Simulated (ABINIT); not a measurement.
Runs of ABINIT 10.8.3 (patched build) on MgB2. The structure is hexagonal, space group P6/mmm (No. 191). The conventional cell has a = 3.085 Å, b = 3.085 Å, c = 3.523 Å, α = 90.00°, β = 90.00°, γ = 120.00°. Mg (site symmetry 6/mmm) has 12 B at 2.51 Å as nearest neighbours. Around B (site symmetry -6m2) lie 3 B at 1.78 Å. 

```csv
task,level,potentials or basis,cell,k mesh,cutoff (eV),bands in the sums,broadening (eV),scissor shift (eV),tensor components,electron-positron correlation,gap on the mesh (eV),pressure (GPa)
optical spectrum,PBE,PseudoDojo NC SR PBE v0.4.1 standard,as given,"12 × 12 × 8, shifted",1088,14,0.05,0,"[11, 33]",-,-,-1.2
single point,LDA,PseudoDojo NC SR LDA v0.4.1 standard,as given,8 × 8 × 6,1088,-,-,-,-,-,none,-7.4
positron lifetime,PBE,JTH PAW PBE v2.0,as given,7 × 7 × 6,381,-,-,-,-,Sterne-Kaiser GGA,none,-
single point,PBE,PseudoDojo NC SR PBE v0.4.1 standard,as given,8 × 8 × 6,1088,-,-,-,-,-,none,-1.0
single point,PBEsol,PseudoDojo NC SR PBEsol v0.4.1 standard,as given,8 × 8 × 6,1034,-,-,-,-,-,none,(a)
relaxation of cell and atoms,PBE,PseudoDojo NC SR PBE v0.4 stringent,relaxed,8 × 8 × 6,1143,-,-,-,-,-,none,0.0
```

Alike in all rows: no spin polarisation; smearing fermi-dirac 0.05 eV.

Problem. Estimate the missing entries.

Solution. (a) -3.3.

Caveats: the intraband (Drude) term is left out (some runs); spectra need much finer meshes, so this one isn't converged (some runs); independent-particle spectra lack excitons (some runs); the PAW basis is incomplete for the positron (some runs); the atomic spheres overlap (some runs).

A gap of «none» marks a metal or a gap under the smearing width.

Time and hardware: 6 timed runs behind this (inputs of 3 atoms) took 7 s to 3.3 min of wall time each (median 23 s), on 1 to 4 threads or MPI ranks of various Arm Neoverse and Intel Xeon processors. For example: PBEsol single point, 11 s on 4 MPI ranks; PBE single point, 11 s on 4 MPI ranks; LDA single point, 35 s on one thread; PBE cell relaxation, 3.3 min on one thread. Launch command of the longest: `abinit run.abi > log 2>&1`. This isn't a like-for-like benchmark. The hosts were shared with other jobs.
